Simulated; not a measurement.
The system is SrHI.

```xyz
6
Lattice="4.3710 0.0000 0.0000 0.0000 4.3710 0.0000 0.0000 0.0000 8.4500" Properties=species:S:1:pos:R:3 pbc="T T T"
I     2.1855    0.0000    2.5350
I     0.0000    2.1855    5.9150
Sr    2.1855    0.0000    6.7600
Sr    0.0000    2.1855    1.6900
H     2.1855    2.1855    0.0000
H     0.0000    0.0000    0.0000
```

Base run:

```yaml
Program: an electronic-structure code
Functional: PBEsol
Potentials_or_basis: built-in PAW
Cutoff: 420 eV
Density_cutoff: 1680 eV
k_mesh: 6 × 6 × 3
Occupations: fermi-dirac, width 0.05 eV
Spin: no spin polarisation
```

Its results: band gap on the k mesh 2.20 eV, indirect (least direct gap 2.34 eV); pressure -0.6 GPa; largest force 1.695 eV/Å.

The run is repeated on the same cell with these changes: functional from PBEsol to r2SCAN; cutoff from 420 eV to 500 eV; density cutoff from 1680 eV to 2000 eV. What comes out?

Band gap on the k mesh 2.72 eV, indirect (least direct gap 2.81 eV); pressure 1.1 GPa; largest force 1.839 eV/Å.

r2SCAN gives the wider gap, since meta-GGAs in the generalised Kohn-Sham scheme recover part of the derivative discontinuity.

Caveats: the k mesh misses the band edges, so the gap on the mesh is wider than the one along the path; spin-orbit coupling is left out, which moves the levels of the heavy elements; the PAW data sets come from PBE, with cores solved anew for the run's functional, which leaves a small shift of forces and pressure; forces of over 1 eV/Å show positions far from the minimum, so gaps and moduli don't describe the material at rest.

Not every run made on this cell is shown here.

Wall times with 6 atoms in the input: PBEsol band structure, 16 s on 2 threads of Arm Neoverse V2; r2SCAN band structure, 58 s on one thread of Intel Xeon at 2.3 GHz. Launch command of the longer: `dft run input.yaml --threads 1 --pin off --max-ram 3584MiB --backend cpu --events-out ev --progress --plain --runs-dir out`. This isn't a like-for-like benchmark. The hosts were shared with other jobs. The program was a development build.
